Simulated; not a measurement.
SiC with nitrogen replacing Si: what each run costs

SiC with nitrogen replacing Si, cell charge +1. Cell: 48 atoms, space group P1, a = 6.152 Å, b = 9.228 Å, c = 10.096 Å, α = 90.00°, β = 90.00°, γ = 120.00°.

All runs are DFT with the program on 1 thread of Arm Neoverse V2 (aarch64; 8 cores open to the job, memory cap 3.0 GiB, no GPU), a shared host.

(1) Rank the runs by wall time, shortest first.
A. relaxation of the ions, PBE, 420 eV, 4×3×2 k-points, smearing 0.01 eV
B. single point at relaxed positions, r2SCAN, 500 eV, 4×3×2 k-points, smearing 0.01 eV
C. single point, PBE, 420 eV, 4×3×2 k-points, smearing 0.01 eV

Answers

(1) C (2.2 min, 1.2 GiB), B (5.7 min, 2.1 GiB), A (8.7 min, 1.4 GiB).
